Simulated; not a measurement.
**TlF: consecutive steps of a trajectory**

The calculation used DFT PBEsol, scalar-relativistic, plane waves, PAW. Settings: plane waves to 420 eV, k-mesh 2×2×2 (shifted by 0.5, 0.5, 0.5 steps), Fermi–Dirac smearing 0.16 eV. The mesh is coarse. Spin–orbit coupling is left out, which can shift energies with elements as heavy as these. No spin polarisation.

16 atoms, starting at 1.06 times the perfect crystal's volume (space group I4/mmm, the cell as given, not relaxed at this level); Nosé–Hoover thermostat at 1800 K, fixed cell; 30 steps of 2 fs. The run is short and not equilibrated.

Positions in Å, velocities in 0.01 Å/fs, forces in eV/Å; dE is the potential energy from the first frame shown.

```xyz
16
Lattice="7.6899 0.0000 0.0000 0.0000 7.6899 0.0000 -3.8450 -3.8450 6.2349" Properties=species:S:1:pos:R:3:v100:R:3:forces:R:3 pbc="T T T" time_fs=20.00 dE_eV=0.0000 T_K=1611
Tl   -1.8312   -1.9348    3.1535    0.4454   -0.0619    0.1802   -0.3339   -0.0114    0.0033
Tl    0.0523   -0.0118    0.1082    0.2561   -0.0562    0.5352   -0.1832    0.1298   -0.2095
Tl    1.8187   -1.9059    3.0812   -0.5083    0.0805   -0.1796    0.3185   -0.0813    0.0756
Tl    3.8042   -0.0231   -0.0104   -0.2003   -0.1167   -0.0523    0.0960   -0.0568   -0.0275
Tl   -1.8903    1.9535    3.0182    0.1483    0.1572   -0.4987   -0.4273    0.0980   -0.0674
Tl    0.0428    3.7850    0.0639    0.2130   -0.2981    0.3147   -0.0215    0.0511   -0.1512
Tl    1.8618    1.9318    3.0896   -0.2890    0.0496   -0.1382    0.4873    0.1262    0.0444
Tl    3.8575    3.8870   -0.0781    0.0611    0.2062   -0.3894   -0.1070   -0.1720    0.0178
F     2.0887    1.8583   -0.0399    0.6672   -0.2723   -0.2193   -0.4646    0.1353   -0.0460
F    -0.0160    0.2808    2.9450   -0.1050    1.1947   -0.8624   -0.0758   -0.6205    0.0036
F     5.5971    1.6824   -0.0389   -0.7920   -1.0226   -0.1780    0.1802    0.5014    0.0568
F     3.9468    0.2130    3.2769    0.5087    0.9512    0.8494   -0.0016   -0.3051    0.1474
F     1.8159    5.8978    0.3357   -0.5852    0.4608    1.7428   -0.1206   -0.5470    0.1692
F     0.0316    3.8312    3.0762    0.1771    0.0584   -0.2521    0.0537    0.3441   -0.1219
F     5.5214    5.6395    0.1136   -1.0410   -0.6644    0.6195    0.5635   -0.0202    0.1571
F     3.8048    3.7566    3.2719   -0.1881   -0.2824    0.7539    0.0364    0.4283   -0.0516
16
Lattice="7.6899 0.0000 0.0000 0.0000 7.6899 0.0000 -3.8450 -3.8450 6.2349" Properties=species:S:1:pos:R:3:v100:R:3:forces:R:3 pbc="T T T" time_fs=22.00 dE_eV=0.0641 T_K=1578
Tl   -1.8223   -1.9361    3.1571    0.4422   -0.0620    0.1803   -0.3611   -0.0147    0.0076
Tl    0.0574   -0.0129    0.1189    0.2543   -0.0549    0.5332   -0.2073    0.1568   -0.2429
Tl    1.8086   -1.9043    3.0777   -0.5052    0.0797   -0.1788    0.3443   -0.0878    0.1001
Tl    3.8002   -0.0255   -0.0115   -0.1994   -0.1174   -0.0526    0.0950   -0.0742   -0.0385
Tl   -1.8873    1.9567    3.0082    0.1440    0.1583   -0.4994   -0.4791    0.1229   -0.0723
Tl    0.0471    3.7790    0.0702    0.2128   -0.2976    0.3133   -0.0201    0.0521   -0.1664
Tl    1.8561    1.9328    3.0868   -0.2842    0.0509   -0.1378    0.5491    0.1488    0.0519
Tl    3.8587    3.8911   -0.0859    0.0599    0.2044   -0.3894   -0.1426   -0.2115    0.0089
F     2.1016    1.8530   -0.0443    0.6183   -0.2581   -0.2239   -0.4990    0.1441   -0.0445
F    -0.0181    0.3041    2.9277   -0.1131    1.1289   -0.8621   -0.0834   -0.6797    0.0053
F     5.5815    1.6624   -0.0424   -0.7728   -0.9700   -0.1717    0.2000    0.5390    0.0673
F     3.9570    0.2317    3.2940    0.5087    0.9196    0.8651   -0.0019   -0.3213    0.1587
F     1.8041    5.9064    0.3707   -0.5973    0.4030    1.7604   -0.1154   -0.5917    0.1720
F     0.0352    3.8327    3.0711    0.1828    0.0943   -0.2648    0.0577    0.3608   -0.1274
F     5.5012    5.6262    0.1261   -0.9809   -0.6652    0.6365    0.6248    0.0059    0.1764
F     3.8010    3.7514    3.2869   -0.1843   -0.2379    0.7485    0.0390    0.4504   -0.0564
16
Lattice="7.6899 0.0000 0.0000 0.0000 7.6899 0.0000 -3.8450 -3.8450 6.2349" Properties=species:S:1:pos:R:3:v100:R:3:forces:R:3 pbc="T T T" time_fs=24.00 dE_eV=0.1297 T_K=1545
Tl   -1.8135   -1.9373    3.1608    0.4388   -0.0622    0.1804   -0.3879   -0.0178    0.0123
Tl    0.0625   -0.0140    0.1295    0.2523   -0.0533    0.5309   -0.2328    0.1849   -0.2793
Tl    1.7985   -1.9027    3.0741   -0.5020    0.0789   -0.1778    0.3700   -0.0929    0.1309
Tl    3.7962   -0.0278   -0.0125   -0.1986   -0.1182   -0.0530    0.0920   -0.0933   -0.0503
Tl   -1.8845    1.9599    2.9982    0.1393    0.1596   -0.5002   -0.5319    0.1498   -0.0766
Tl    0.0513    3.7731    0.0764    0.2127   -0.2972    0.3117   -0.0190    0.0524   -0.1820
Tl    1.8505    1.9338    3.0841   -0.2788    0.0525   -0.1373    0.6119    0.1720    0.0605
Tl    3.8599    3.8952   -0.0937    0.0584    0.2023   -0.3894   -0.1826   -0.2553   -0.0027
F     2.1135    1.8480   -0.0489    0.5662   -0.2432   -0.2284   -0.5297    0.1516   -0.0416
F    -0.0205    0.3260    2.9105   -0.1219    1.0572   -0.8617   -0.0905   -0.7359    0.0076
F     5.5662    1.6436   -0.0458   -0.7516   -0.9137   -0.1643    0.2196    0.5732    0.0790
F     3.9671    0.2498    3.3115    0.5086    0.8865    0.8820   -0.0020   -0.3344    0.1691
F     1.7920    5.9139    0.4061   -0.6087    0.3409    1.7782   -0.1064   -0.6330    0.1691
F     0.0389    3.8349    3.0656    0.1889    0.1315   -0.2780    0.0613    0.3726   -0.1313
F     5.4822    5.6129    0.1391   -0.9145   -0.6631    0.6556    0.6868    0.0381    0.1968
F     3.7974    3.7471    3.3018   -0.1803   -0.1913    0.7427    0.0414    0.4680   -0.0614
16
Lattice="7.6899 0.0000 0.0000 0.0000 7.6899 0.0000 -3.8450 -3.8450 6.2349" Properties=species:S:1:pos:R:3:v100:R:3:forces:R:3 pbc="T T T" time_fs=26.00 dE_eV=0.1958 T_K=1512
Tl   -1.8048   -1.9386    3.1644    0.4351   -0.0624    0.1806   -0.4144   -0.0204    0.0173
Tl    0.0675   -0.0151    0.1401    0.2500   -0.0514    0.5282   -0.2594    0.2135   -0.3185
Tl    1.7885   -1.9011    3.0706   -0.4985    0.0780   -0.1764    0.3958   -0.0963    0.1692
Tl    3.7922   -0.0302   -0.0136   -0.1978   -0.1192   -0.0536    0.0869   -0.1139   -0.0629
Tl   -1.8818    1.9631    2.9882    0.1341    0.1612   -0.5011   -0.5852    0.1780   -0.0802
Tl    0.0556    3.7671    0.0826    0.2125   -0.2968    0.3100   -0.0184    0.0520   -0.1980
Tl    1.8449    1.9349    3.0813   -0.2728    0.0542   -0.1367    0.6747    0.1954    0.0702
Tl    3.8611    3.8992   -0.1015    0.0565    0.1997   -0.3896   -0.2264   -0.3026   -0.0172
F     2.1242    1.8433   -0.0535    0.5112   -0.2275   -0.2324   -0.5563    0.1577   -0.0373
F    -0.0230    0.3464    2.8933   -0.1315    0.9801   -0.8610   -0.0969   -0.7885    0.0108
F     5.5514    1.6259   -0.0490   -0.7286   -0.8542   -0.1557    0.2386    0.6039    0.0921
F     3.9773    0.2672    3.3293    0.5085    0.8523    0.8999   -0.0020   -0.3445    0.1784
F     1.7798    5.9201    0.4418   -0.6190    0.2748    1.7953   -0.0938   -0.6705    0.1584
F     0.0428    3.8379    3.0599    0.1953    0.1697   -0.2915    0.0643    0.3791   -0.1336
F     5.4646    5.5997    0.1524   -0.8418   -0.6575    0.6769    0.7492    0.0760    0.2183
F     3.7938    3.7437    3.3166   -0.1760   -0.1431    0.7364    0.0433    0.4809   -0.0669
16
Lattice="7.6899 0.0000 0.0000 0.0000 7.6899 0.0000 -3.8450 -3.8450 6.2349" Properties=species:S:1:pos:R:3:v100:R:3:forces:R:3 pbc="T T T" time_fs=28.00 dE_eV=0.2615 T_K=1479
Tl   -1.7961   -1.9398    3.1680    0.4312   -0.0626    0.1809   -0.4407   -0.0225    0.0226
Tl    0.0725   -0.0161    0.1506    0.2475   -0.0493    0.5252   -0.2871    0.2422   -0.3608
Tl    1.7786   -1.8996    3.0670   -0.4948    0.0771   -0.1746    0.4218   -0.0977    0.2167
Tl    3.7883   -0.0326   -0.0147   -0.1971   -0.1204   -0.0543    0.0803   -0.1353   -0.0759
Tl   -1.8791    1.9663    2.9782    0.1283    0.1631   -0.5021   -0.6387    0.2071   -0.0830
Tl    0.0598    3.7612    0.0888    0.2124   -0.2964    0.3081   -0.0186    0.0510   -0.2146
Tl    1.8395    1.9360    3.0786   -0.2662    0.0562   -0.1361    0.7369    0.2186    0.0811
Tl    3.8622    3.9032   -0.1093    0.0541    0.1967   -0.3900   -0.2729   -0.3528   -0.0344
F     2.1339    1.8389   -0.0581    0.4538   -0.2113   -0.2360   -0.5782    0.1625   -0.0316
F    -0.0257    0.3652    2.8760   -0.1417    0.8979   -0.8600   -0.1022   -0.8365    0.0150
F     5.5371    1.6094   -0.0520   -0.7037   -0.7917   -0.1456    0.2565    0.6306    0.1066
F     3.9875    0.2839    3.3475    0.5085    0.8172    0.9187   -0.0017   -0.3514    0.1865
F     1.7673    5.9249    0.4779   -0.6279    0.2051    1.8110   -0.0779   -0.7037    0.1382
F     0.0467    3.8417    3.0540    0.2020    0.2084   -0.3052    0.0666    0.3802   -0.1343
F     5.4485    5.5866    0.1661   -0.7628   -0.6479    0.7005    0.8110    0.1185    0.2409
F     3.7904    3.7413    3.3313   -0.1716   -0.0939    0.7296    0.0448    0.4892   -0.0729
16
Lattice="7.6899 0.0000 0.0000 0.0000 7.6899 0.0000 -3.8450 -3.8450 6.2349" Properties=species:S:1:pos:R:3:v100:R:3:forces:R:3 pbc="T T T" time_fs=30.00 dE_eV=0.3260 T_K=1447
Tl   -1.7875   -1.9411    3.1716    0.4271   -0.0628    0.1812   -0.4672   -0.0237    0.0278
Tl    0.0774   -0.0170    0.1611    0.2448   -0.0469    0.5218   -0.3153    0.2702   -0.4062
Tl    1.7687   -1.8981    3.0636   -0.4909    0.0762   -0.1724    0.4485   -0.0971    0.2757
Tl    3.7844   -0.0350   -0.0158   -0.1964   -0.1218   -0.0551    0.0726   -0.1569   -0.0891
Tl   -1.8766    1.9696    2.9681    0.1221    0.1652   -0.5031   -0.6919    0.2364   -0.0849
Tl    0.0641    3.7553    0.0950    0.2124   -0.2961    0.3062   -0.0199    0.0495   -0.2319
Tl    1.8343    1.9371    3.0759   -0.2591    0.0584   -0.1353    0.7976    0.2409    0.0931
Tl    3.8632    3.9071   -0.1171    0.0514    0.1932   -0.3906   -0.3207   -0.4045   -0.0541
F     2.1424    1.8349   -0.0629    0.3944   -0.1947   -0.2390   -0.5951    0.1659   -0.0246
F    -0.0287    0.3823    2.8589   -0.1523    0.8111   -0.8585   -0.1064   -0.8791    0.0206
F     5.5232    1.5942   -0.0548   -0.6771   -0.7269   -0.1340    0.2730    0.6531    0.1225
F     3.9976    0.2999    3.3660    0.5086    0.7817    0.9384   -0.0010   -0.3550    0.1933
F     1.7546    5.9283    0.5142   -0.6352    0.1322    1.8242   -0.0592   -0.7324    0.1064
F     0.0508    3.8463    3.0477    0.2090    0.2468   -0.3190    0.0682    0.3755   -0.1335
F     5.4341    5.5737    0.1804   -0.6777   -0.6338    0.7264    0.8709    0.1643    0.2645
F     3.7870    3.7400    3.3458   -0.1671   -0.0441    0.7221    0.0458    0.4928   -0.0798
16
Lattice="7.6899 0.0000 0.0000 0.0000 7.6899 0.0000 -3.8450 -3.8450 6.2349" Properties=species:S:1:pos:R:3:v100:R:3:forces:R:3 pbc="T T T" time_fs=32.00 dE_eV=0.3887 T_K=1416
Tl   -1.7790   -1.9423    3.1752    0.4228   -0.0631    0.1816   -0.4938   -0.0239    0.0330
Tl    0.0823   -0.0179    0.1715    0.2418   -0.0442    0.5180   -0.3437    0.2968   -0.4547
Tl    1.7589   -1.8965    3.0601   -0.4868    0.0754   -0.1695    0.4760   -0.0942    0.3482
Tl    3.7804   -0.0375   -0.0169   -0.1959   -0.1235   -0.0560    0.0643   -0.1783   -0.1021
Tl   -1.8743    1.9729    2.9581    0.1154    0.1677   -0.5041   -0.7442    0.2654   -0.0857
Tl    0.0683    3.7494    0.1011    0.2123   -0.2958    0.3040   -0.0223    0.0476   -0.2501
Tl    1.8292    1.9383    3.0732   -0.2514    0.0608   -0.1344    0.8560    0.2620    0.1062
Tl    3.8642    3.9109   -0.1249    0.0481    0.1892   -0.3914   -0.3683   -0.4561   -0.0761
F     2.1497    1.8311   -0.0677    0.3335   -0.1779   -0.2412   -0.6069    0.1681   -0.0162
F    -0.0318    0.3976    2.8417   -0.1633    0.7204   -0.8565   -0.1092   -0.9155    0.0281
F     5.5100    1.5803   -0.0573   -0.6490   -0.6600   -0.1208    0.2874    0.6711    0.1399
F     4.0078    0.3152    3.3850    0.5088    0.7460    0.9588    0.0002   -0.3552    0.1988
F     1.7419    5.9302    0.5508   -0.6404    0.0567    1.8336   -0.0382   -0.7560    0.0603
F     0.0551    3.8516    3.0412    0.2160    0.2846   -0.3326    0.0690    0.3648   -0.1311
F     5.4214    5.5612    0.1952   -0.5867   -0.6150    0.7549    0.9274    0.2116    0.2888
F     3.7837    3.7396    3.3602   -0.1625    0.0059    0.7140    0.0463    0.4918   -0.0874
```

What is the next frame?

```xyz
16
Lattice="7.6899 0.0000 0.0000 0.0000 7.6899 0.0000 -3.8450 -3.8450 6.2349" Properties=species:S:1:pos:R:3:v100:R:3:forces:R:3 pbc="T T T" time_fs=34.00 dE_eV=0.4492 T_K=1386
Tl   -1.7706   -1.9436    3.1789    0.4182   -0.0634    0.1820   -0.5209   -0.0231    0.0378
Tl    0.0871   -0.0188    0.1818    0.2386   -0.0413    0.5137   -0.3718    0.3214   -0.5063
Tl    1.7492   -1.8950    3.0568   -0.4825    0.0745   -0.1659    0.5046   -0.0889    0.4371
Tl    3.7765   -0.0400   -0.0180   -0.1954   -0.1253   -0.0571    0.0559   -0.1987   -0.1148
Tl   -1.8720    1.9763    2.9480    0.1082    0.1704   -0.5052   -0.7952    0.2934   -0.0853
Tl    0.0726    3.7435    0.1071    0.2122   -0.2955    0.3018   -0.0260    0.0454   -0.2693
Tl    1.8242    1.9395    3.0705   -0.2432    0.0634   -0.1334    0.9111    0.2814    0.1203
Tl    3.8652    3.9146   -0.1327    0.0445    0.1848   -0.3925   -0.4136   -0.5057   -0.0997
F     2.1557    1.8277   -0.0725    0.2717   -0.1608   -0.2424   -0.6130    0.1692   -0.0064
F    -0.0352    0.4111    2.8246   -0.1746    0.6263   -0.8536   -0.1106   -0.9450    0.0378
F     5.4973    1.5678   -0.0596   -0.6195   -0.5915   -0.1057    0.2992    0.6843    0.1587
F     4.0180    0.3297    3.4044    0.5092    0.7105    0.9798    0.0019   -0.3521    0.2029
F     1.7290    5.9305    0.5876   -0.6435   -0.0210    1.8375   -0.0155   -0.7743   -0.0030
F     0.0595    3.8576    3.0344    0.2232    0.3210   -0.3459    0.0689    0.3480   -0.1272
F     5.4106    5.5491    0.2106   -0.4902   -0.5915    0.7859    0.9787    0.2583    0.3133
F     3.7805    3.7402    3.3743   -0.1579    0.0556    0.7051    0.0463    0.4864   -0.0960
```

Wall time of the runs with 16 atoms in the input: PBEsol single point, 3.9 s; PBEsol dynamics run, 86 s. They ran on 4 threads (processor not recorded). Launch command: `dft run input.yaml --threads 4 --pin off --max-ram 5120MiB --backend cpu --events-out ev --progress --plain --runs-dir out`. This isn't a like-for-like benchmark. The program was a development build.
